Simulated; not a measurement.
## V: the effect of Hubbard term

The system is V.

```xyz
1
Lattice="-1.5144 1.5144 1.5144 1.5144 -1.5144 1.5144 1.5144 1.5144 -1.5144" Properties=species:S:1:pos:R:3 pbc="T T T"
V     0.0000    0.0000    0.0000
```

Alike in all runs:

| Quantity | Value |
| --- | --- |
| Program | unnamed code |
| Task | density of states |
| Functional | PBEsol |
| Potentials or basis | all-electron LAPW, scalar-relativistic |
| Cutoff | 257 eV (chosen from the basis error) |
| Basis error allowed | 0.001 eV/atom |
| k mesh | 12 × 12 × 12 |
| Occupations | fermi-dirac, width 0.05 eV |
| Spin | collinear spin, ferromagnetic start |
| Starting moments | [2.0] μB |

```csv
Hubbard term,pressure (GPa),moment (μB)
none,-12.1,0.00
V d U = 2 eV,?,?
V d U = 4 eV,21.4,1.86
V d U = 6 eV,55.9,2.71
```

Problem. What does the run with Hubbard term V d U = 2 eV give?

Solution. Pressure -8.5 GPa; moment 0.63 μB.

Worked out: A straight line through the other rows of the pressure, of slope 10.9 GPa per eV, gives 7.2 GPa, against the run's -8.5. A straight line through the other rows of the moment, of slope 0.454 μB per eV, gives 0.92 μB, against the run's 0.63.

Caveats: the magnetic state may not be the lowest (some runs); U is the effective U less J, on atomic orbitals that reach past the spheres (some runs); the U is typed as a test and isn't derived for this compound (some runs); the starting moments weren't kept (some runs); the pressure on the cell as given is tens of GPa (some runs).

Cost: 4 timed runs behind this took 9.9 to 88 s of wall time each, on 2 threads of Intel Xeon Platinum 8175M (Skylake/Cascade Lake). Launch command: `dft run input.yaml --threads 2 --pin off --max-ram 6144MiB --backend cpu --events-out ev --progress --plain --runs-dir out`. The hosts were shared, so the times are rough. The program was a development build.
